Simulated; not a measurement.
# VN: trial inputs, part 2 of 2

The task: vary one input for VN at random, run each variation, and where one fails, undo its changes one group at a time.

DFT PBE, scalar-relativistic, plane waves, PAW for the reference; the trials change it, as their inputs show. The steps go on from the part before.

These settings were drawn at random to show what each does; none of the numbers is a converged property of the crystal.

The input of step 2, to which the differences refer:

```yaml
crystal:
  lattice:
    - [0.0, 2.062465, 2.062465]
    - [2.062465, 0.0, 2.062465]
    - [2.062465, 2.062465, 0.0]
  atoms:
    - { symbol: V, position: [0.0, 0.0, 0.0], spin: 2.0 }
    - { symbol: "N", position: [0.5, 0.5, 0.5] }
basis:
  ecutwfc: 420
kpoints:
  mp_grid: { grid: [6, 6, 6] }
hamiltonian:
  xc: pbe
scf:
  occupations: { method: gaussian, width: 0.1 }
  lower_state_search: "off"
output:
  forces: true
  stress: true
  eigenvalues: true
  populations: true
magnetization:
  spin_polarized: true
```

**8. Trial 5**

Changes to input.yaml since step 2:

```diff
@@ -6,8 +6,8 @@
   atoms:
-    - { symbol: V, position: [0.0, 0.0, 0.0], spin: 2.0 }
+    - { symbol: V, position: [0.0, 0.0, 0.0], spin: 0.3 }
     - { symbol: "N", position: [0.5, 0.5, 0.5] }
 basis:
-  ecutwfc: 420
+  ecutwfc: 210
 kpoints:
-  mp_grid: { grid: [6, 6, 6] }
+  mp_grid: { grid: [4, 4, 4], shift: [0.17, 0.37, 0.75] }
 hamiltonian:
@@ -17,2 +17,4 @@
   lower_state_search: "off"
+  eigensolver: { kind: davidson, full_accuracy: true }
+  max_iter: 62
 output:
```

Started as:

```
$ dft run input.yaml --threads 1 --pin off --max-ram 1331MiB --backend cpu --events-out ev --progress --plain --runs-dir out
```

The program printed:

```text
Warning: basis.ecutwfc = 210 eV is below the records' recommended 420 eV, and the density's cutoff is lower with it unless basis.ecutrho_ratio is high enough to keep the records' density cutoff: compare with a run at a higher cutoff
Warning: crystal.symmetry: narrowed to the stabiliser of the k-point mesh — unitary ops 48 → 2; excluded 46 operations that carry the 4×4×4 mesh (shift [0.17, 0.37, 0.75]) neither onto itself nor onto its reverse (the run samples exactly the mesh kpoints.mp_grid names, as under crystal.symmetry.detect: false, and its converged state has the mesh's symmetry, not the crystal's; ε∞, the Born charges and the force constants of a linear response (`dielectric:` by the response, `phonons.method: dfpt`) are averaged over those of the crystal's operations that the state keeps within a tolerance, where `mesh_tensors`, `unaveraged_element` or `gamma_mean_max_change_ev_ang2` stands beside them; a row that `dielectric.field_direction` solves alone is averaged likewise, with nothing beside)
Warning: RAYON_NUM_THREADS=1 ignored (pool sized by the plan → 1); use --threads N
Engine: dft, x86_64-unknown-linux-gnu
Pseudopotentials: kind: paw
Pseudopotential: V, paw, valence charge 13, recommended cutoff 420 eV (normal), V.paw
Pseudopotential: N, paw, valence charge 5, recommended cutoff 420 eV (normal), N.paw
Functional definition: PBE
  parameter kappa = 0.804
  parameter beta = 0.06672455060314922
  exchange = pbe_x(kappa = kappa, mu = beta*pi^2/3)
  correlation = pbe_c(beta = beta)
Crystal: 2 atoms, lattice volume = 17.546 Å³
Basis set: ecut = 210 eV, 113 PW (Γ), exchange–correlation on 30×30×30 points (8 copies of the dense FFT grid, shifted against one another)
Bands: 14, of which v1, the nominal top of the filled ones, is band 9 counted from 1 (8 counted from 0)
Symmetry: 2 space group operations
k-points: 64
Non-local potential: V, projectors of the file, l = 0: 3, l = 1: 2, l = 2: 3, l = 3: 1
Non-local potential: N, projectors of the file, l = 0: 2, l = 1: 2, l = 2: 1
PAW form: soft (Blöchl's): semilocal exchange-correlation on the pseudo side does not see the compensation charge
PAW one-centre angular grid: V, 590 points (default); XC on 64 Gauss nodes
PAW one-centre angular grid: N, 110 points (default); XC on 64 Gauss nodes
Initial density: superposition of atomic densities (chi_scale 0.1, normalization cell, long waves kept (reshape's long-wave potential 0.00 eV rms))
Starting moments: Σ|m| = 0.3 μB on 1 of 2 sites
Initial wavefunctions: pseudopotential atomic-orbital guess
Functional: x = pbe(κ = 0.804, μ = 0.2195149727645171), c = pbe(β = 0.06672455060314922)
SCF iter   1: F=—  HF=-3291.934681 eV  |F-HF|=—  |Δ(HF+E_count)|=         —  Δρ=7.40e-2 (↑7.40e-2 ↓5.70e-2)  dr2=1.71e0  dr2_m=2.05e-2  M=0.174 μB ∫|m|=0.178 μB  β_m=0.30  ethr=1.00e-12  ⟨swp⟩=13.5  Hψ=16629  notcnv=0  reapply=88
preconditioner: auto → none  [metal: Δε(μ)=0.071 eV  Ē_g=11.225 eV  σ=0.100 eV  W_gap=0.38  n_scr=8 (ndim 8)  ℏωp=28.0 eV  f_vac=0.000  D(μ)=1.54/eV (n_scr^D=14)  sad-step TF]
SCF iter   2: F=—  HF=-3291.329239 eV  |F-HF|=—  |Δ(HF+E_count)|=   6.05e-1  Δρ=4.00e-2 (↑4.00e-2 ↓3.18e-2)  dr2=3.03e-1  dr2_m=9.48e-3  M=0.169 μB ∫|m|=0.177 μB  β_m=0.30  ethr=1.00e-12  ⟨swp⟩=7.7  Hψ=9299  notcnv=0
SCF iter   3: F=—  HF=-3291.181638 eV  |F-HF|=—  |Δ(HF+E_count)|=   1.48e-1  Δρ=1.71e-2 (↑1.71e-2 ↓1.63e-2)  dr2=5.21e-2  dr2_m=4.24e-3  M=0.171 μB ∫|m|=0.181 μB  β_m=0.30  ethr=1.00e-12  ⟨swp⟩=7.4  Hψ=8891  notcnv=0
SCF iter   4: F=—  HF=-3291.192103 eV  |F-HF|=—  |Δ(HF+E_count)|=   1.05e-2  Δρ=7.64e-3 (↑5.61e-3 ↓7.64e-3)  dr2=1.15e-2  dr2_m=2.16e-3  M=0.171 μB ∫|m|=0.179 μB  β_m=0.30  ethr=1.00e-12  ⟨swp⟩=7.0  Hψ=8646  notcnv=0
SCF iter   5: F=—  HF=-3291.197096 eV  |F-HF|=—  |Δ(HF+E_count)|=   4.99e-3  Δρ=4.46e-3 (↑2.05e-3 ↓4.46e-3)  dr2=2.52e-3  dr2_m=1.35e-3  M=0.167 μB ∫|m|=0.175 μB  β_m=0.30  ethr=1.00e-12  ⟨swp⟩=6.4  Hψ=7421  notcnv=0
SCF iter   6: F=—  HF=-3291.196934 eV  |F-HF|=—  |Δ(HF+E_count)|=   1.62e-4  Δρ=2.46e-3 (↑2.46e-3 ↓2.27e-3)  dr2=2.11e-5  dr2_m=8.92e-4  M=0.164 μB ∫|m|=0.170 μB  β_m=0.30  ethr=1.00e-12  ⟨swp⟩=6.3  Hψ=7350  notcnv=0
SCF iter   7: F=—  HF=-3291.197082 eV  |F-HF|=—  |Δ(HF+E_count)|=   1.48e-4  Δρ=1.99e-3 (↑1.80e-3 ↓1.99e-3)  dr2=1.61e-5  dr2_m=5.75e-4  M=0.161 μB ∫|m|=0.167 μB  β_m=0.30  ethr=1.00e-12  ⟨swp⟩=5.9  Hψ=6560  notcnv=0
Mixer restart at iter 7: flushing history
spin-set hold released at iteration 7 (site moments contracting): the magnetisation degrees of freedom join the quasi-Newton model from the next iteration; the mixer history was flushed
SCF iter   8: F=—  HF=-3291.197176 eV  |F-HF|=—  |Δ(HF+E_count)|=   9.43e-5  Δρ=1.59e-3 (↑1.59e-3 ↓1.53e-3)  dr2=3.71e-6  dr2_m=3.88e-4  M=0.158 μB ∫|m|=0.163 μB  β_m=0.58  ethr=1.00e-12  ⟨swp⟩=5.3  Hψ=6294  notcnv=0
SCF iter   9: F=—  HF=-3291.197533 eV  |F-HF|=—  |Δ(HF+E_count)|=   3.56e-4  Δρ=1.64e-3 (↑8.17e-4 ↓1.64e-3)  dr2=1.02e-3  dr2_m=5.42e-5  M=0.147 μB ∫|m|=0.150 μB  β_m=0.45  ethr=1.00e-12  ⟨swp⟩=6.0  Hψ=7232  notcnv=0
[... 12 lines left out ...]
SCF iter  20: F=-3291.197539 eV  HF=-3291.197539 eV  |F-HF|=4.32e-9  |Δ(HF+E_count)|=   2.36e-7  Δρ=1.31e-5 (↑6.55e-6 ↓1.31e-5)  dr2=1.92e-8  dr2_m=4.25e-9  M=0.001 μB ∫|m|=0.002 μB  β_m=1.00  ethr=1.00e-12  ⟨swp⟩=5.2  Hψ=6095  notcnv=0
iter 21 did not close the SCF: its close was put off for a magnetic moment that had not settled (scf_convergence_deferred on its scf_iter line)
SCF iter  21: F=-3291.197539 eV  HF=-3291.197539 eV  |F-HF|=7.55e-10  |Δ(HF+E_count)|=   1.20e-8  Δρ=5.38e-6 (↑5.38e-6 ↓3.92e-6)  dr2=3.69e-9  dr2_m=1.75e-9  M=-0.000 μB ∫|m|=0.000 μB  β_m=0.95  ethr=1.00e-12  ⟨swp⟩=5.0  Hψ=5612  notcnv=0
iter 22 did not close the SCF: its close was put off for a magnetic moment that had not settled (scf_convergence_deferred on its scf_iter line)
SCF iter  22: F=-3291.197539 eV  HF=-3291.197539 eV  |F-HF|=3.70e-10  |Δ(HF+E_count)|=   2.54e-9  Δρ=2.00e-6 (↑2.00e-6 ↓1.93e-6)  dr2=9.02e-10  dr2_m=3.59e-10  M=-0.000 μB ∫|m|=0.000 μB  β_m=0.97  ethr=1.00e-12  ⟨swp⟩=3.9  Hψ=4395  notcnv=0
iter 23 did not close the SCF: its close was put off for a magnetic moment that had not settled (scf_convergence_deferred on its scf_iter line)
SCF iter  23: F=-3291.197539 eV  HF=-3291.197539 eV  |F-HF|=6.55e-9  |Δ(HF+E_count)|=   2.61e-9  Δρ=3.34e-6 (↑3.13e-6 ↓3.34e-6)  dr2=7.53e-9  dr2_m=8.51e-11  M=-0.000 μB ∫|m|=0.000 μB  β_m=0.66  ethr=1.00e-12  ⟨swp⟩=3.8  Hψ=4432  notcnv=0  recentre
iter 24 did not close the SCF: its close was put off for a magnetic moment that had not settled (scf_convergence_deferred on its scf_iter line)
SCF iter  24: F=-3291.197539 eV  HF=-3291.197539 eV  |F-HF|=4.77e-10  |Δ(HF+E_count)|=   1.31e-9  Δρ=1.38e-6 (↑1.38e-6 ↓1.11e-6)  dr2=6.81e-10  dr2_m=1.06e-10  M=-0.000 μB ∫|m|=0.000 μB  β_m=0.66  ethr=1.00e-12  ⟨swp⟩=4.0  Hψ=4377  notcnv=0
SCF iter  25: F=-3291.197539 eV  HF=-3291.197539 eV  |F-HF|=1.68e-11  |Δ(HF+E_count)|=  4.03e-10  Δρ=3.37e-7 (↑3.37e-7 ↓2.92e-7)  dr2=3.04e-11  dr2_m=9.04e-12  M=-0.000 μB ∫|m|=0.000 μB  ethr=1.00e-12  ⟨swp⟩=4.0  Hψ=4370  notcnv=0
WARN: the starting moments were not kept: the SCF closed with an absolute magnetisation of 1.7e-5 μB, where they sum to 0.3 μB in size (1 site). That is at most 0.1 of that sum. Measured as dr2_m measures the in/out step, that magnetisation stands 2.4e-10 eV from none, at or under the dr2_threshold of 1.0e-7 eV: it is no larger than a step whose dr2_m would equal this threshold. The system may hold no moment; this SCF shows only that its start led to no more than that. To try another start: raise the starting moments (crystal.atoms[].spin, magnetization.per_species, magnetization.initial_magnetization, or on a non-collinear deck that types none of these the spinor_matrix: blocks that start its atoms; where the total moment is fixed, keep their sum and leave initial_magnetization as it is; typed ones take the place of any that the run laid by itself, positive ones on a crystal's lanthanoids without a Hubbard term where scf.initial_density.shell_occupations: [] is typed) or, if the notice of its spin-set hold's release reads "site moments contracting" or "site moments show no strong build", lengthen the hold (scf.mixing.spin_hold: { on: { confirm: 4 } }). Each may lead to a state that holds a moment. A second SCF, from the converged charge density, with the starting moments and any scf.initial_density.shell_occupations laid on it anew, would have followed, and was not run: the deck does not ask for one (magnetization.retry_lost_moments is false, the default). To let it run, set magnetization.retry_lost_moments: true and run the deck again, where that key's refused combinations let it; where memory then withholds it, that run's warning says so.
SCF 1 converged in 25 iterations: F = -3291.197539 eV  dr2 = 3.04e-11
SCF converged after 25 iterations
Magnetization: -0.0000 μB (9.0000 up, 9.0000 down)
Absolute magnetization: 0.0000 μB (∫|ρ↑−ρ↓|, with the PAW one-centre terms)
Spin contamination: 0.0000 ħ² per cell (⟨S²⟩ above its minimum at these occupations)
Per-site moments (μB) at R_I (Å): [(-1.3576652210090197e-5, 0.8507668125000001), (1.240304448801697e-7, 0.8507668125000001)]
Free energy (F): -3291.197539 eV
Harris-Foulkes:  -3291.197539 eV  (|F-HF|=1.68e-11)
Internal energy: -3291.187925 eV  (E = F + TS)
E sigma→0 (E₀):  -3291.192732 eV
Entropy (-TS):   -0.009614 eV (-4.807 meV/atom)
Fermi energy:    18.331804 eV
--- Per-component energies (eV) ---
  E_band       = -114.906527
  E_kinetic    = 481.194562
  E_local      = -948.835187  (includes V_loc(G=0)·N_el)
  E_nonlocal   = -3.113539
  E_hartree    = 415.576383
  E_xc         = -194.613050
  E_vxc        = -247.229487  (∫ρ·V_xc dr)
  E_paw        = -1241.628233  (= ΣΔE_a)
  E_vpaw       = -228.080799  (= ΣTr[D̂ρ^β])
  E_aug_tail   = 0.005327  (compensation charges beyond the density's cutoff)
  E_ewald      = -1799.774189
  E_smearing   = -0.009614  (= −TS)
  E_closure    = 0.000000  (closes the sum)
  Σ components = -3291.197539   (vs F -3291.197539, Δ=0.00e0)
--- Forces (eV/Å), atoms counted from 1 ---
  atom   1  V      0.00000000     0.00000000     0.00000000
  atom   2  N      0.00000000     0.00000000     0.00000000
  max |Σ_I F_I| component: 0.00e0 eV/Å
--- Stress (GPa, compression-positive) ---
      -14.965782      -0.582626       0.248845
       -0.582626      -1.967397       1.165091
        0.248845       1.165091      -6.003354
  P = ⅓ Tr σ = -7.6455 GPa (-76.455 kbar)
--- Band table (eV; the first three rows and the last of 128) ---
  k-point 0 ↑: bands = ["-48.5340", "-21.8816", "-21.7529", "-21.6791", "0.5374", "13.6080", "14.5751", "14.9768", "16.8591", "17.4706", "17.7893", "18.9939", "20.5357", "25.3509"]
  k-point 1 ↑: bands = ["-48.4862", "-22.0670", "-21.8376", "-21.7208", "2.2695", "10.3252", "12.3430", "12.6337", "18.3119", "18.8315", "19.7394", "22.5268", "23.3575", "26.0721"]
  k-point 2 ↑: bands = ["-48.4915", "-22.0402", "-21.8404", "-21.7260", "2.0354", "10.7148", "12.4817", "12.8258", "18.1195", "18.5706", "19.4857", "22.0973", "23.2128", "26.3316"]
  k-point 63 ↓: bands = ["-48.5333", "-21.8367", "-21.8308", "-21.7231", "0.6788", "12.9955", "14.7427", "14.8781", "16.5296", "17.7791", "18.0538", "18.7493", "20.7159", "25.8836"]
--- Löwdin populations: 2 sites ---
  site symbol       q [e]    m [muB]
     0      V     12.1835    -0.0000
     1      N      5.7642     0.0000
  spilling = 0.002907 (of n_electrons = 18.000000)
```

It took 12 s on 1 thread of an x86-64 CPU, shared host; peak memory 0.27 GiB.

The run converges in 25 SCF iterations on 64 irreducible k-points: energy 3.56 eV per atom above the reference, pressure -7.65 GPa, no gap on the mesh, cell moment 0.00 μB. It warns that the cutoff lies under the recommended one; that the starting moments were lost; that the mesh lowers the symmetry.

**9. The trials side by side**

What follows sums up all 2 parts.

```
trial                                                                keys drawn  first outcome           set back  last run, energy against the reference (per atom)  its CPU time
    1  the wavefunction cutoff, the SCF limits, the occupations, the potentials      converged               none                                                n/a         1.9 s
    2             the potentials, the spin settings, the grid and accuracy keys        refused  the spin settings                                                n/a         6.6 s
    3                                                  the charge, the k-points      converged               none                                                n/a         1.9 s
    4                                             the band count, the structure      converged               none                                            755 meV         5.1 s
    5                         the wavefunction cutoff, the k-points, the solver      converged               none                                            3.56 eV          12 s
```

Of the 5 drawn inputs in this table 4 converged at once. Energies (at zero smearing) are compared only where functional, U, dispersion, potentials, charge, fields and number of atoms are the reference's. These settings were drawn at random to show what each does; none of the numbers is a converged property of the crystal.
